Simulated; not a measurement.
# SrCd2As2: how the free axis answers a strain

SrCd2As2, P-3m1, a = 4.516 Å, c = 7.487 Å. The structure is a Materials Project entry; whether it is the stable form wasn't checked. The program: PBE, PAW, 420 eV, Γ-centred 9×9×6 mesh on 5 atoms, Gaussian smearing 0.01 eV; no spin polarisation. Series: biaxial strain in the a-b plane, c and atoms relaxed; x is the strain in per cent. y is the change of c in per cent of 7.487 Å.

```tsv
x (%)	y (%)
-4.5	?
-3.0	2.01
-1.5	0.97
0.0	0.00
1.5	-1.04
3.0	-2.00
4.5	-3.04
```

Question: Fit y = c1 x + c2 x² to the other rows, say what c1 measures, and predict the missing y.

Answer: Least squares on the rows shown. y = −0.6697 x − 0.001026 x². With no stress along c, c1 = −2C13/C33 = -0.670. At x = -4.5 the fit asked for gives 2.99 %. The run gave 3.09 %, so the fit is 0.10 % too low, 1.6 % of the span of the series, against an rms of 0.02 % on the fitted rows. The row lies outside the fitted range. With a term in x³ added, a fit to the same known rows predicts 3.02 %, which recovers part of the miss; the known rows don't hold the rest.

Where the gap has closed, the smearing of 0.02 eV or less is narrow for a metal on this mesh.

Cost: 12 of the runs behind this (inputs of 5 atoms) took 11 to 47 s of wall time each (median 27 s), on one thread (processor not recorded). Among them: PBE single point, 11 s; PBE cell relaxation (6 runs), 35 to 47 s each. This isn't a like-for-like benchmark. The program was a development build.
